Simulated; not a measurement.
AlCu: the effect of functional

Crystal: AlCu.

```
Cu Al
1.0
     2.93632    0.00000    0.00000
     0.00000    2.93632    0.00000
     0.00000    0.00000    2.93632
Cu Al
1 1
Direct
  0.50000 0.50000 0.50000
  0.00000 0.00000 0.00000
```

The cell comes from a database or a generator and needn't be the stable form of this composition.

The cell isn't the ideal one: volume scaled by 0.94.

Alike in all runs:

| Property | Result |
| --- | --- |
| Program | unnamed code |
| Task | single point |
| Potentials or basis | all-electron LAPW, scalar-relativistic |
| Basis error allowed | 0.001 eV/atom |
| k mesh | 9 × 9 × 9 |
| Occupations | fermi-dirac, width 0.05 eV |
| Spin | no spin polarisation |

| functional | cutoff | pressure (GPa) |
| --- | --- | --- |
| LDA | 246 eV (chosen from the basis error) | ? |
| PBEsol | 245 eV (chosen from the basis error) | 2.8 |
| r2SCAN | 245 eV (chosen from the basis error) | 3.1 |

Task: What does the run with functional LDA give?

Result: Pressure -1.6 GPa.

Wall times with 2 atoms in the input: PBEsol single point, 6.3 s; LDA single point, 6.8 s; r2SCAN single point, 8.3 s. They ran on one thread of Intel Xeon at 2.7 GHz. The times give a sense of scale, and aren't a controlled comparison. The hosts were shared with other jobs. The program was a development build.
